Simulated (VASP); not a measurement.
Input of a VASP 6.6.1 run:

File INCAR:

```
  PREC = Normal
  ENCUT = 450
  EDIFF = 1E-6
  ISMEAR = 0
  SIGMA = 0.01
  LREAL = Auto
  LASPH = True
  NELM = 80
  ALGO = Normal
  ISIF = 2
  LWAVE = False
  LCHARG = False
  GGA = PE
  IBRION = 2
  NSW = 70
  EDIFFG = -0.025
  ICORELEVEL = 1
  ISYM = 0
  KPAR = 4
  NCORE = 2
```

The input KPOINTS:

```
Automatic mesh
0
Monkhorst-Pack
  2 2 2
```

File POSCAR:

```
MgO
1.0
   -4.2449620000      4.2449620000     -4.2449620000
    4.2449620000      4.2449620000      4.2449620000
    4.2449620000     -4.2449620000     -4.2449620000
Mg O
15 15
Direct
    0.2500000000      0.0000000000      0.7500000000
    0.0003315400      0.2497110500      0.7413208600
    0.5000000000      0.0000000000      0.5000000000
    0.7500000000      0.5000000000      0.7500000000
    0.2481761400      0.2624821600      0.5126654000
    0.4917460000      0.7660548900      0.7506010400
    0.7500000000      0.0000000000      0.2500000000
    0.5000000000      0.2500000000      0.2500000000
    0.7500000000      0.7500000000      0.5000000000
    0.0000000000      0.0000000000      0.0000000000
    0.2500000000      0.5000000000      0.2500000000
    0.0000000000      0.7500000000      0.2500000000
    0.7500000000      0.2500000000      0.0000000000
    0.5064096900      0.5013349000      0.0176254700
    0.2475639400      0.7455862800      0.9997864700
    0.0000000000      0.7500000000      0.7500000000
    0.5000000000      0.5000000000      0.5000000000
    0.7500000000      0.0000000000      0.7500000000
    0.2500000000      0.7500000000      0.5000000000
    0.5000000000      0.2500000000      0.7500000000
    0.0000000000      0.0000000000      0.5000000000
    0.7500000000      0.5000000000      0.2500000000
    0.5000000000      0.7500000000      0.2500000000
    0.7500000000      0.2500000000      0.5000000000
    0.0000000000      0.5000000000      0.0000000000
    0.2500000000      0.0000000000      0.2500000000
    0.0000000000      0.2500000000      0.2500000000
    0.7500000000      0.7500000000      0.0000000000
    0.5000000000      0.0000000000      0.0000000000
    0.2500000000      0.2500000000      0.0000000000
```

Potentials or basis: VASP PAW PBE potentials, release 64 (Mg, O).

The run is started by

```bash
$ cat potpaw_PBE.64/Mg/POTCAR potpaw_PBE.64/O/POTCAR > POTCAR
$ mpirun -np 8 vasp_std > vasp.out
```

**Question.** Estimate the energy gained by relaxing.

**Answer.** 80.4 meV/atom.

Forces in eV/Å, atoms in the order of the input:
```
Mg   0.004  0.003 -0.002
Mg   0.000  0.000  0.002
Mg  -0.002 -0.001  0.000
Mg   0.004  0.000 -0.003
Mg   0.007  0.001 -0.001
Mg   0.005  0.006  0.004
Mg  -0.008 -0.002 -0.002
Mg  -0.005  0.001 -0.005
Mg  -0.002 -0.002 -0.005
Mg   0.000 -0.003 -0.003
Mg  -0.006  0.001 -0.003
Mg  -0.003  0.002 -0.002
Mg   0.002  0.003 -0.002
Mg   0.002 -0.002  0.005
Mg  -0.001 -0.002 -0.005
O   -0.001  0.001 -0.001
O   -0.004  0.004  0.006
O    0.000 -0.003  0.007
O    0.002  0.008  0.004
O    0.002  0.000 -0.005
O   -0.009 -0.005  0.007
O    0.002 -0.001 -0.004
O   -0.001  0.001 -0.007
O    0.000 -0.003  0.003
O    0.002 -0.004  0.004
O    0.009 -0.001 -0.001
O   -0.006 -0.002  0.001
O   -0.001 -0.001  0.001
O    0.008  0.005  0.009
O   -0.001 -0.003 -0.002
```

Caveat: the k mesh is coarse (spacing up to 0.52 Å⁻¹), so the values aren't converged.

The PBE relaxation behind this (30 atoms in its input) took 5.2 min on 8 MPI ranks of Intel Xeon Platinum 8375C (Ice Lake). The host was shared with other jobs, which can slow a run.
